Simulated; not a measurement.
**CaGaSiH: a sublattice moved along a line**

All numbers below come from an electronic-structure code, DFT r2SCAN, scalar-relativistic, plane waves, PAW. Settings: plane waves to 500 eV, k-mesh 12×12×8 (Γ-centred), Gaussian smearing 0.05 eV. No spin polarisation. Energies are free energies at this smearing, counted from the undisturbed cell; pressure is positive in compression.

Zero of the scan (as given, not relaxed at this level; it stands at -1.1 GPa, and it needn't be the usual structure):

```
CELL_PARAMETERS angstrom
4.09110 0.00000 0.00000
-2.04555 3.54300 0.00000
0.00000 0.00000 4.76280
ATOMIC_POSITIONS crystal
Ca 0.33333 0.66667 0.00000
Ga 0.00000 0.00000 0.55680
Si 0.66667 0.33333 0.43370
H 0.00000 0.00000 0.92500
```

Every Si atom is moved by x along the Cartesian unit vector (0.000, 0.000, 1.000); the cell and all other atoms stay fixed.

| x (Å) | ΔE (meV/cell) | force along x on the moved atoms (eV/Å) | pressure (GPa) | gap on the mesh (eV) |
| --- | --- | --- | --- | --- |
| -0.5000 | 711.4 | 2.84 | -0.9 | 0.22 |
| -0.3750 | 401.2 | 2.12 | -1.2 | 0.34 |
| -0.2500 | 181.7 | 1.40 | -1.4 | 0.47 |
| -0.1250 | 50.5 | 0.71 | -1.3 | 0.53 |
| 0.0000 | 0.0 | 0.11 | -1.1 | 0.49 |
| 0.1250 | 17.8 | -0.38 | -0.8 | 0.49 |
| 0.2500 | 89.1 | -0.74 | -0.4 | 0.57 |
| 0.3750 | 198.7 | -0.99 | 0.1 | 0.64 |
| 0.4375 | 263.8 | -1.09 | 0.4 | 0.65 |
| 0.5000 | 334.3 | -1.17 | 0.7 | 0.64 |

Time and hardware: 10 of the runs behind this (r2SCAN single point; inputs of 4 atoms) took 42 to 57 s of wall time each (median 46 s), on one thread of Arm Neoverse V1. Launch command: `dft run input.yaml --threads 1 --pin off --max-ram 2560MiB --backend cpu --events-out ev --progress --plain --runs-dir out`. The hosts were shared, and the program was a development build.
